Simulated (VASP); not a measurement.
Write the native input for VASP 6.6.1 that does the following.

```
Task                   : single point
Functional             : PBEsol
Potentials or basis    : VASP PAW PBE potentials, release 64 (Ru_pv, Nb_sv)
Cutoff                 : 520 eV
k mesh                 : 8 × 8 × 8
Occupations            : fermi-dirac, width 0.02 eV
Spin                   : no spin polarisation
Dipole correction      : no
Further INCAR settings : ALGO = Fast; EDIFF = 1e-06; NBANDS = 20
```

The structure of NbRu lies in POSCAR:

```
NbRu
1.0
    3.1840000000      0.0000000000      0.0000000000
    0.0000000000      3.1840000000      0.0000000000
    0.0000000000      0.0000000000      3.1840000000
Ru Nb
1 1
Direct
    0.5000000000      0.5000000000      0.5031407035
    0.0000000000      0.0000000000      0.0000000000
```

The input as run:

INCAR

```
PREC = Accurate ; ENCUT = 520
EDIFF = 1E-6 ; ISMEAR = -1
SIGMA = 0.02 ; LREAL = False
LASPH = True ; NELM = 100
ALGO = Fast ; ISIF = 2
LWAVE = False ; LCHARG = False
GGA = PS ; NBANDS = 20
```

KPOINTS

```
Automatic mesh
0
Gamma
  8 8 8
```

Potentials or basis: VASP PAW PBE potentials, release 64 (Ru_pv, Nb_sv).

Command:

```sh
$ cat potpaw_PBE.64/Ru_pv/POTCAR potpaw_PBE.64/Nb_sv/POTCAR > POTCAR
$ mpirun -np 1 vasp_std > vasp.out
```

Results of the run:

```
Pressure               : -9.9 GPa
Largest force          : 0.017 eV/Å
Band gap on the k mesh : none (metal or under the smearing width)
```

Caveat: the PAW data sets were made with another functional, which shifts forces and pressure a little.

Wall time 33 s on 1 thread of Intel(R) Xeon(R) Platinum 8375C CPU @ 2.90GHz (Ice Lake) (shared host), peak memory 0.17 GiB.
